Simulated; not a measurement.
**Trial structures of Cs2PdCl4**

Cs2PdCl4 was placed in 5 structures, taken from a database of computed structures, borrowed from other compounds or built from prototypes, and relaxed with PBEsol and then r2SCAN+rVV10, symmetry kept. Energies are static, from a final single point; gaps are the least over its mesh and special points. Computed values for non-magnetic cells; some structures come from databases, others from prototypes and may be hypothetical.

| start | ends in | volume (Å³/atom) | energy, r2SCAN+rVV10 (meV/atom) | gap, r2SCAN+rVV10 (eV) | shaken (PBEsol) |
| --- | --- | --- | --- | --- | --- |
| database cell P4/mmm (7 atoms) | P4/mmm | 35.98 | 0 | 1.97 | returns (7 atoms) |
| Cu2HgI4 type (No. 121) | I4/mmm | 36.00 | 3 | 2.01 | returns (7 atoms) |
| K2MgH4 type (No. 139) | I4/mmm | 29.94 | 10 | metal | returns (7 atoms) |
| Al2ZnS4 type (No. 82) | I-4 | 34.44 | 389 | metal | falls 306 meV |
| Ti2NiS4 type (No. 12) | C2/m | 29.67 | 143 | metal | falls 114 meV |

Energies count from the lowest cell; the last column tells what a randomly displaced small cell does when relaxed without symmetry, which tests only the distortions that fit it.

The two lowest cells, from database cell P4/mmm (7 atoms) and Cu2HgI4 type (No. 121), differ by 3 meV an atom, too little for a functional to decide. Other structures, not tried here, could lie lower.

The cells shaken are PBEsol's, whose volumes can differ from those tabled by ten per cent. The falls are PBEsol's, in meV an atom on the shaken cell's own mesh; a cell that falls isn't a minimum, and its place in the table may change once it distorts.

The cells in order of energy (the first three):
- database cell P4/mmm (7 atoms): P4/mmm, 35.98 Å³ an atom. Cs is surrounded by 8 Cl at 3.50 Å; Pd is surrounded by 4 Cl at 2.32 Å; Cl is surrounded by 1 Pd at 2.32 Å and 4 Cs at 3.50 Å.
- Cu2HgI4 type (No. 121): I4/mmm, 36.00 Å³ an atom. Cs is surrounded by 8 Cl at 3.50 Å; Pd is surrounded by 4 Cl at 2.32 Å; Cl is surrounded by 1 Pd at 2.32 Å and 4 Cs at 3.50 Å.
- K2MgH4 type (No. 139): I4/mmm, 29.94 Å³ an atom. Around Cs lie 9 Cl at 3.44–3.57 Å; around Pd lie 6 Cl at 2.42–2.52 Å; around Cl lie 2 Pd at 2.52 Å and 4 Cs at 3.44 Å; around Cl lie 1 Pd at 2.42 Å and 5 Cs at 3.46–3.57 Å.

The lowest symmetric cell:
```xyz
7
Lattice="7.3957 0.0000 0.0000 0.0000 7.3957 0.0000 0.0000 0.0000 4.6046" Properties=species:S:1:pos:R:3 pbc="T T T"
Cs    0.0000    3.6978    2.3023
Cs    3.6978    0.0000    2.3023
Pd    0.0000    0.0000    0.0000
Cl    1.6404    1.6404    0.0000
Cl    5.7552    5.7552    0.0000
Cl    1.6404    5.7552    0.0000
Cl    5.7552    1.6404    0.0000
```

The runs are scalar-relativistic, without spin-orbit coupling.

For some runs the program warns that the potential is rough where the density is thin, which bears on empty states near the vacuum.

Wall times with 7 atoms in the input: r2SCAN+rVV10 single point (5 runs), 15 to 44 s each; r2SCAN+rVV10 relaxation (5 runs), 44 s to 4.2 min each; PBEsol relaxation (10 runs), 11 s to 3.9 min each. They ran on 4 threads of various Arm Neoverse and Intel Xeon processors. Launch command: `dft run input.yaml --threads 4 --pin off --max-ram 4608MiB --backend cpu --events-out ev --progress --plain --runs-dir out`. Each time covers all that its run computed. The hosts were shared, and the program was a development build.
